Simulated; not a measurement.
# ScRu (Pm-3m): equation of state

How stiff is ScRu in PBE, and what volume does it want? The cell is scaled to several volumes.

All numbers are computed with an electronic-structure code; they aren't measurements. Logs are shortened: lines on timing, memory, paths and dates and some standing lists are left out, and cuts for length are marked.

## (1) Starting point

It takes space group Pm-3m (No. 221, cubic). Conventional cell: a = 3.203 Å, b = 3.203 Å, c = 3.203 Å, α = 90.00°, β = 90.00°, γ = 90.00°. Ru (site symmetry m-3m) is surrounded by 8 Sc at 2.77 Å. Sc (site symmetry m-3m) is surrounded by 8 Ru at 2.77 Å.

## (2) Single point, PBE, 15.44 Å³/atom (volume scaled by 0.94)

input.yaml reads:

```yaml
crystal:
  lattice:
    - [3.1376143062, 0.0, 0.0]
    - [0.0, 3.1376143062, 0.0]
    - [0.0, 0.0, 3.1376143062]
  atoms:
    - { symbol: Ru, position: [0.0, 0.0, 0.0] }
    - { symbol: Sc, position: [0.5, 0.5, 0.5] }
hamiltonian:
  xc: pbe
  pseudopotentials: { kind: paw }
kpoints:
  mp_grid: { grid: [8, 8, 8] }
scf:
  occupations: { method: fermi_dirac, width: 0.05 }
output:
  forces: true
  stress: true
  eigenvalues: true
```

Potentials or basis: built-in PAW.

On the command line:

```
> dft run input.yaml --threads 1 --pin off --max-ram 2560MiB --backend cpu --events-out ev --progress --plain --runs-dir out
```

The log of the run:

```text
Warning: RAYON_NUM_THREADS=1 ignored (pool sized by the plan → 1); use --threads N
Engine: dft, x86_64-unknown-linux-gnu
Pseudopotentials: kind: paw
Pseudopotential: Ru, paw, valence charge 16, recommended cutoff 420 eV (normal), Ru.paw
Pseudopotential: Sc, paw, valence charge 11, recommended cutoff 420 eV (normal), Sc.paw
Functional definition: PBE
  parameter kappa = 0.804
  parameter beta = 0.06672455060314922
  exchange = pbe_x(kappa = kappa, mu = beta*pi^2/3)
  correlation = pbe_c(beta = beta)
Crystal: 2 atoms, lattice volume = 30.889 Å³
Basis set: ecut = 420 eV, 619 PW (Γ), exchange–correlation on 48×48×48 points (8 copies of the dense FFT grid, shifted against one another)
Bands: 18, of which v1, the nominal top of the filled ones, is band 14 counted from 1 (13 counted from 0)
Symmetry: 48 space group operations
Space group: Pm-3m (ITA 221), of the structure as read, at distance tolerance 3.1e-5 Å
k-points: 35 of 512
Non-local potential: Ru, projectors of the file, l = 0: 3, l = 1: 2, l = 2: 2, l = 3: 1
Non-local potential: Sc, projectors of the file, l = 0: 3, l = 1: 2, l = 2: 3, l = 3: 1
PAW form: soft (Blöchl's): semilocal exchange-correlation on the pseudo side does not see the compensation charge
PAW one-centre angular grid: Ru, 590 points (default); XC on 64 Gauss nodes
PAW one-centre angular grid: Sc, 590 points (default); XC on 64 Gauss nodes
Initial density: superposition of atomic densities (neutral atoms: chi_scale 0, normalization atom), corrected by the library's trained network
Initial wavefunctions: pseudopotential atomic-orbital guess
Functional: x = pbe(κ = 0.804, μ = 0.2195149727645171), c = pbe(β = 0.06672455060314922)
SCF iter   1: F=—  HF=-8015.458038 eV  |F-HF|=—  |Δ(HF+E_count)|=         —  Δρ=1.43e-3  dr2=5.11e-4  ethr=1.77e-3  ⟨swp⟩=4.9  Hψ=2533  notcnv=0
preconditioner: auto → none  [metal: Δε(μ)=0.092 eV  Ē_g=13.706 eV  σ=0.050 eV  W_gap=0.43  n_scr=6 (ndim 8)  ℏωp=27.5 eV  f_vac=0.000  D(μ)=1.46/eV (n_scr^D=18)  sad-step TF]
SCF iter   2: F=—  HF=-8015.458353 eV  |F-HF|=—  |Δ(HF+E_count)|=   3.14e-4  Δρ=8.94e-4  dr2=2.32e-4  ethr=1.89e-6  ⟨swp⟩=2.0  Hψ=1373  notcnv=0
SCF iter   3: F=—  HF=-8015.458343 eV  |F-HF|=—  |Δ(HF+E_count)|=   9.89e-6  Δρ=3.97e-4  dr2=4.89e-5  ethr=8.60e-7  ⟨swp⟩=3.0  Hψ=1115  notcnv=0
SCF iter   4: F=—  HF=-8015.458344 eV  |F-HF|=—  |Δ(HF+E_count)|=   8.58e-7  Δρ=9.21e-5  dr2=2.28e-6  ethr=1.81e-7  ⟨swp⟩=2.0  Hψ=792  notcnv=0
iter 5 did not close the SCF: its close was put off for the readings that it lacked (scf_convergence_deferred on its scf_iter line)
SCF iter   5: F=-8015.458344 eV  HF=-8015.458344 eV  |F-HF|=1.29e-8  |Δ(HF+E_count)|=   1.31e-7  Δρ=1.09e-5  dr2=2.38e-8  ethr=8.44e-9  ⟨swp⟩=2.0  Hψ=711  notcnv=0
SCF iter   6: F=-8015.458344 eV  HF=-8015.458344 eV  |F-HF|=1.13e-9  |Δ(HF+E_count)|=   1.15e-8  Δρ=3.89e-6  dr2=1.72e-9  ethr=8.83e-11  ⟨swp⟩=2.2  Hψ=2235  notcnv=0
SCF 1 converged in 6 iterations: F = -8015.458344 eV  dr2 = 1.72e-9
SCF converged after 6 iterations
Free energy (F): -8015.458344 eV
Harris-Foulkes:  -8015.458344 eV  (|F-HF|=1.13e-9)
Internal energy: -8015.446163 eV  (E = F + TS)
E sigma→0 (E₀):  -8015.452253 eV
Entropy (-TS):   -0.012180 eV (-6.090 meV/atom)
Fermi energy:    17.364691 eV
--- Per-component energies (eV) ---
  E_band       = -200.145570
  E_kinetic    = 785.005260
  E_local      = -2120.784222  (includes V_loc(G=0)·N_el)
  E_nonlocal   = 428.196834
  E_hartree    = 709.913042
  E_xc         = -297.650693
  E_vxc        = -372.072496  (∫ρ·V_xc dr)
  E_paw        = -4417.849712  (= ΣΔE_a)
  E_vpaw       = -340.315174  (= ΣTr[D̂ρ^β])
  E_aug_tail   = -0.000165  (compensation charges beyond the density's cutoff)
  E_ewald      = -3102.276508
  E_smearing   = -0.012180  (= −TS)
  E_closure    = -0.000000  (closes the sum)
  Σ components = -8015.458344   (vs F -8015.458344, Δ=0.00e0)
--- Forces (eV/Å), atoms counted from 1 ---
  atom   1  Ru    -0.00000000     0.00000000     0.00000000
  atom   2  Sc     0.00000000    -0.00000000    -0.00000000
  max |Σ_I F_I| component: 1.81e-29 eV/Å
--- Stress (GPa, compression-positive) ---
       11.218071      -0.000000       0.000000
       -0.000000      11.218071       0.000000
        0.000000       0.000000      11.218071
  P = ⅓ Tr σ = 11.2181 GPa (112.181 kbar)
--- Band table (eV; the first three rows and the last of 35) ---
  k-point 0: bands = ["-54.1205", "-30.7106", "-24.1215", "-24.1215", "-24.1215", "-9.2349", "-9.2349", "-9.2349", "11.5020", "13.6803", "13.6803", "17.0307", "17.0307", "17.0307", "20.7323", "20.7323", "22.9378", "22.9378"]
  k-point 1: bands = ["-54.1193", "-30.7074", "-24.1360", "-24.1195", "-24.1195", "-9.2921", "-9.2340", "-9.2340", "11.8196", "13.8223", "13.9121", "16.9684", "16.9684", "17.1133", "20.4229", "20.8286", "22.2993", "22.2993"]
  k-point 2: bands = ["-54.1163", "-30.6997", "-24.1708", "-24.1145", "-24.1145", "-9.4280", "-9.2318", "-9.2318", "12.6828", "14.2174", "14.5085", "16.8312", "16.8312", "17.3302", "19.6432", "20.9486", "21.2291", "21.2291"]
  k-point 34: bands = ["-54.0958", "-30.6070", "-24.2168", "-24.2168", "-24.2168", "-9.5344", "-9.5344", "-9.5344", "15.2425", "15.2425", "15.2425", "17.4420", "17.4420", "17.4420", "18.7455", "18.7455", "23.0134", "23.0134"]
```

Run time: 0.97 s. Hardware: 1 thread of Intel Xeon Platinum 8488C (Sapphire Rapids), shared host; peak memory 0.43 GiB.

Results:

| Item | Value |
| --- | --- |
| Free energy | -8015.4583 eV |
| Pressure | 11.2 GPa |
| Band gap on the k mesh | none (metal or under the smearing width) |

## (3) Single point, PBE, 15.77 Å³/atom (volume scaled by 0.96)

input.yaml, as its differences from that of step 2:

```diff
@@ -2,5 +2,5 @@
   lattice:
-    - [3.1376143062, 0.0, 0.0]
-    - [0.0, 3.1376143062, 0.0]
-    - [0.0, 0.0, 3.1376143062]
+    - [3.1597109096, 0.0, 0.0]
+    - [0.0, 3.1597109096, 0.0]
+    - [0.0, 0.0, 3.1597109096]
   atoms:
```

Potentials or basis: built-in PAW.

On the command line:

```
> dft run input.yaml --threads 1 --pin off --max-ram 2560MiB --backend cpu --events-out ev --progress --plain --runs-dir out
```

It took 1 s on 1 thread of Intel Xeon Platinum 8488C (Sapphire Rapids), shared host; peak memory 0.43 GiB.

It converged, with:

| Quantity | Value |
| --- | --- |
| Free energy | -8015.4965 eV |
| Pressure | 7.4 GPa |
| Band gap on the k mesh | none (metal or under the smearing width) |

## (4) Single point, PBE, 16.10 Å³/atom (volume scaled by 0.98)

input.yaml, as its differences from that of step 3:

```diff
@@ -2,5 +2,5 @@
   lattice:
-    - [3.1597109096, 0.0, 0.0]
-    - [0.0, 3.1597109096, 0.0]
-    - [0.0, 0.0, 3.1597109096]
+    - [3.181502708, 0.0, 0.0]
+    - [0.0, 3.181502708, 0.0]
+    - [0.0, 0.0, 3.181502708]
   atoms:
```

On the command line:

```
> dft run input.yaml --threads 1 --pin off --max-ram 2560MiB --backend cpu --events-out ev --progress --plain --runs-dir out
```

It took 1.1 s on 1 thread of Intel Xeon Platinum 8488C (Sapphire Rapids), shared host; peak memory 0.4 GiB.

The run converged. Its results:

```yaml
Free_energy: -8015.5197 eV
Pressure: 4.0 GPa
Band_gap_on_the_k_mesh: none (metal or under the smearing width)
```

## (5) Single point, PBE, 16.43 Å³/atom

input.yaml, as its differences from that of step 4:

```diff
@@ -2,5 +2,5 @@
   lattice:
-    - [3.181502708, 0.0, 0.0]
-    - [0.0, 3.181502708, 0.0]
-    - [0.0, 0.0, 3.181502708]
+    - [3.203, 0.0, 0.0]
+    - [0.0, 3.203, 0.0]
+    - [0.0, 0.0, 3.203]
   atoms:
@@ -19 +19,5 @@
   eigenvalues: true
+  write_density: true
+  write_potential: true
+  elf: true
+  volumetric_format: npy
```

On the command line:

```
> dft run input.yaml --threads 1 --pin off --max-ram 2560MiB --backend cpu --events-out ev --progress --plain --runs-dir out
```

It took 1.5 s on 1 thread of Intel Xeon Platinum 8488C (Sapphire Rapids), shared host; peak memory 0.43 GiB.

It converged, with:

- Free energy: -8015.5298 eV
- Pressure: 0.9 GPa
- Band gap on the k mesh: none (metal or under the smearing width)

## (6) Single point, PBE, 16.76 Å³/atom (volume scaled by 1.02)

input.yaml, as its differences from that of step 5:

```diff
@@ -2,5 +2,5 @@
   lattice:
-    - [3.203, 0.0, 0.0]
-    - [0.0, 3.203, 0.0]
-    - [0.0, 0.0, 3.203]
+    - [3.2242125387, 0.0, 0.0]
+    - [0.0, 3.2242125387, 0.0]
+    - [0.0, 0.0, 3.2242125387]
   atoms:
```

Potentials or basis: built-in PAW.

On the command line:

```
> dft run input.yaml --threads 1 --pin off --max-ram 2560MiB --backend cpu --events-out ev --progress --plain --runs-dir out
```

Run time: 1.6 s. Hardware: 1 thread of Intel Xeon Platinum 8488C (Sapphire Rapids), shared host; peak memory 0.44 GiB.

The run converged. Its results:

```yaml
Free_energy: -8015.5278 eV
Pressure: -1.8 GPa
Band_gap_on_the_k_mesh: none (metal or under the smearing width)
```

## (7) Single point, PBE, 17.09 Å³/atom (volume scaled by 1.04)

input.yaml, as its differences from that of step 6:

```diff
@@ -2,5 +2,5 @@
   lattice:
-    - [3.2242125387, 0.0, 0.0]
-    - [0.0, 3.2242125387, 0.0]
-    - [0.0, 0.0, 3.2242125387]
+    - [3.2451495704, 0.0, 0.0]
+    - [0.0, 3.2451495704, 0.0]
+    - [0.0, 0.0, 3.2451495704]
   atoms:
```

On the command line:

```
> dft run input.yaml --threads 1 --pin off --max-ram 2560MiB --backend cpu --events-out ev --progress --plain --runs-dir out
```

Wall time 1.6 s (1 thread of Intel Xeon Platinum 8488C (Sapphire Rapids), shared host); peak memory 0.44 GiB.

Results (log left out):

```
Free energy            : -8015.5150 eV
Pressure               : -4.3 GPa
Band gap on the k mesh : none (metal or under the smearing width)
```

## (8) Single point, PBE, 17.42 Å³/atom (volume scaled by 1.06)

input.yaml reads:

```yaml
crystal:
  lattice:
    - [3.2658198702, 0.0, 0.0]
    - [0.0, 3.2658198702, 0.0]
    - [0.0, 0.0, 3.2658198702]
  atoms:
    - { symbol: Ru, position: [0.0, 0.0, 0.0] }
    - { symbol: Sc, position: [0.5, 0.5, 0.5] }
hamiltonian:
  xc: pbe
  pseudopotentials: { kind: paw }
kpoints:
  mp_grid: { grid: [8, 8, 8] }
scf:
  occupations: { method: fermi_dirac, width: 0.05 }
output:
  forces: true
  stress: true
  eigenvalues: true
```

Potentials or basis: built-in PAW.

On the command line:

```
> dft run input.yaml --threads 1 --pin off --max-ram 2560MiB --backend cpu --events-out ev --progress --plain --runs-dir out
```

The log of the run:

```text
Warning: RAYON_NUM_THREADS=1 ignored (pool sized by the plan → 1); use --threads N
Engine: dft, x86_64-unknown-linux-gnu
Pseudopotentials: kind: paw
Pseudopotential: Ru, paw, valence charge 16, recommended cutoff 420 eV (normal), Ru.paw
Pseudopotential: Sc, paw, valence charge 11, recommended cutoff 420 eV (normal), Sc.paw
Functional definition: PBE
  parameter kappa = 0.804
  parameter beta = 0.06672455060314922
  exchange = pbe_x(kappa = kappa, mu = beta*pi^2/3)
  correlation = pbe_c(beta = beta)
Crystal: 2 atoms, lattice volume = 34.832 Å³
Basis set: ecut = 420 eV, 691 PW (Γ), exchange–correlation on 48×48×48 points (8 copies of the dense FFT grid, shifted against one another)
Bands: 18, of which v1, the nominal top of the filled ones, is band 14 counted from 1 (13 counted from 0)
Symmetry: 48 space group operations
Space group: Pm-3m (ITA 221), of the structure as read, at distance tolerance 3.3e-5 Å
k-points: 35 of 512
Non-local potential: Ru, projectors of the file, l = 0: 3, l = 1: 2, l = 2: 2, l = 3: 1
Non-local potential: Sc, projectors of the file, l = 0: 3, l = 1: 2, l = 2: 3, l = 3: 1
PAW form: soft (Blöchl's): semilocal exchange-correlation on the pseudo side does not see the compensation charge
PAW one-centre angular grid: Ru, 590 points (default); XC on 64 Gauss nodes
PAW one-centre angular grid: Sc, 590 points (default); XC on 64 Gauss nodes
Initial density: superposition of atomic densities (neutral atoms: chi_scale 0, normalization atom), corrected by the library's trained network
Initial wavefunctions: pseudopotential atomic-orbital guess
Functional: x = pbe(κ = 0.804, μ = 0.2195149727645171), c = pbe(β = 0.06672455060314922)
SCF iter   1: F=—  HF=-8015.492172 eV  |F-HF|=—  |Δ(HF+E_count)|=         —  Δρ=1.56e-3  dr2=8.55e-4  ethr=1.77e-3  ⟨swp⟩=4.4  Hψ=2532  notcnv=0
preconditioner: auto → none  [metal: Δε(μ)=0.020 eV  Ē_g=4.351 eV  σ=0.050 eV  W_gap=0.10  n_scr=6 (ndim 8)  ℏωp=20.9 eV  f_vac=0.000  D(μ)=2.22/eV (n_scr^D=26)  sad-step TF]
SCF iter   2: F=—  HF=-8015.492497 eV  |F-HF|=—  |Δ(HF+E_count)|=   3.25e-4  Δρ=9.85e-4  dr2=3.82e-4  ethr=3.17e-6  ⟨swp⟩=2.0  Hψ=1337  notcnv=0
SCF iter   3: F=—  HF=-8015.492439 eV  |F-HF|=—  |Δ(HF+E_count)|=   5.78e-5  Δρ=2.85e-4  dr2=2.82e-5  ethr=1.41e-6  ⟨swp⟩=2.0  Hψ=911  notcnv=0
SCF iter   4: F=—  HF=-8015.492426 eV  |F-HF|=—  |Δ(HF+E_count)|=   1.31e-5  Δρ=4.89e-5  dr2=6.08e-7  ethr=1.04e-7  ⟨swp⟩=2.5  Hψ=1088  notcnv=0
iter 5 did not close the SCF: its close was put off for the readings that it lacked (scf_convergence_deferred on its scf_iter line)
SCF iter   5: F=-8015.492426 eV  HF=-8015.492426 eV  |F-HF|=3.93e-8  |Δ(HF+E_count)|=   6.37e-9  Δρ=1.30e-5  dr2=5.76e-8  ethr=2.25e-9  ⟨swp⟩=2.7  Hψ=1076  notcnv=0
SCF iter   6: F=-8015.492426 eV  HF=-8015.492426 eV  |F-HF|=1.60e-9  |Δ(HF+E_count)|=  5.17e-10  Δρ=2.29e-6  dr2=1.91e-9  ethr=2.14e-10  ⟨swp⟩=2.1  Hψ=1935  notcnv=0
SCF 1 converged in 6 iterations: F = -8015.492426 eV  dr2 = 1.91e-9
SCF converged after 6 iterations
Free energy (F): -8015.492426 eV
Harris-Foulkes:  -8015.492426 eV  (|F-HF|=1.60e-9)
Internal energy: -8015.474717 eV  (E = F + TS)
E sigma→0 (E₀):  -8015.483571 eV
Entropy (-TS):   -0.017710 eV (-8.855 meV/atom)
Fermi energy:    15.034544 eV
--- Per-component energies (eV) ---
  E_band       = -262.778321
  E_kinetic    = 778.213048
  E_local      = -2295.740983  (includes V_loc(G=0)·N_el)
  E_nonlocal   = 427.000692
  E_hartree    = 767.851769
  E_xc         = -295.249020
  E_vxc        = -368.787226  (∫ρ·V_xc dr)
  E_paw        = -4417.058910  (= ΣΔE_a)
  E_vpaw       = -339.164851  (= ΣTr[D̂ρ^β])
  E_aug_tail   = -0.000184  (compensation charges beyond the density's cutoff)
  E_ewald      = -2980.491130
  E_smearing   = -0.017710  (= −TS)
  E_closure    = 0.000000  (closes the sum)
  Σ components = -8015.492426   (vs F -8015.492426, Δ=0.00e0)
--- Forces (eV/Å), atoms counted from 1 ---
  atom   1  Ru    -0.00000000     0.00000000    -0.00000000
  atom   2  Sc     0.00000000    -0.00000000    -0.00000000
  max |Σ_I F_I| component: 5.65e-30 eV/Å
--- Stress (GPa, compression-positive) ---
       -6.601930       0.000000       0.000000
        0.000000      -6.601930       0.000000
        0.000000       0.000000      -6.601930
  P = ⅓ Tr σ = -6.6019 GPa (-66.019 kbar)
--- Band table (eV; the first three rows and the last of 35) ---
  k-point 0: bands = ["-56.4083", "-33.4195", "-26.4003", "-26.4003", "-26.4003", "-11.9569", "-11.9569", "-11.9569", "9.4496", "11.9898", "11.9898", "14.7949", "14.7949", "14.7949", "18.0799", "18.0799", "19.9586", "19.9586"]
  k-point 1: bands = ["-56.4076", "-33.4172", "-26.4099", "-26.3991", "-26.3991", "-11.9934", "-11.9558", "-11.9558", "9.7308", "12.1139", "12.1717", "14.7379", "14.7379", "14.8641", "17.8352", "18.1502", "19.4293", "19.4293"]
  k-point 2: bands = ["-56.4060", "-33.4116", "-26.4331", "-26.3962", "-26.3962", "-12.0806", "-11.9531", "-11.9531", "10.5092", "12.4572", "12.6246", "14.6088", "14.6088", "15.0445", "17.2099", "18.1941", "18.5320", "18.5320"]
  k-point 34: bands = ["-56.3949", "-33.3580", "-26.4602", "-26.4602", "-26.4602", "-12.1488", "-12.1488", "-12.1488", "13.1367", "13.1367", "13.1367", "15.1982", "15.1982", "15.1982", "16.2131", "16.2131", "20.0605", "20.0605"]
```

Wall time 1.2 s (1 thread of Intel Xeon Platinum 8488C (Sapphire Rapids), shared host); peak memory 0.43 GiB.

Results:

```yaml
Free_energy: -8015.4924 eV
Pressure: -6.6 GPa
Band_gap_on_the_k_mesh: none (metal or under the smearing width)
```

## (9) Equation of state, PBE

Potentials or basis: built-in PAW.

No new run: the results of the series are fitted here.

What came out:

```
Equilibrium volume                      : 16.54 Å³/atom
Bulk modulus                            : 142 GPa
Pressure derivative of the bulk modulus : 4.2
```

Energy against volume, from the lowest point:
```
volume (Å³/atom)  energy (meV/atom)
          15.444              35.70
          15.773              16.65
          16.102               5.01
          16.430               0.00
          16.759               1.00
          17.087               7.39
          17.416              18.66
```

PBE usually gives volumes a little too large and moduli too small. Zero-point motion and thermal expansion aren't in these numbers.
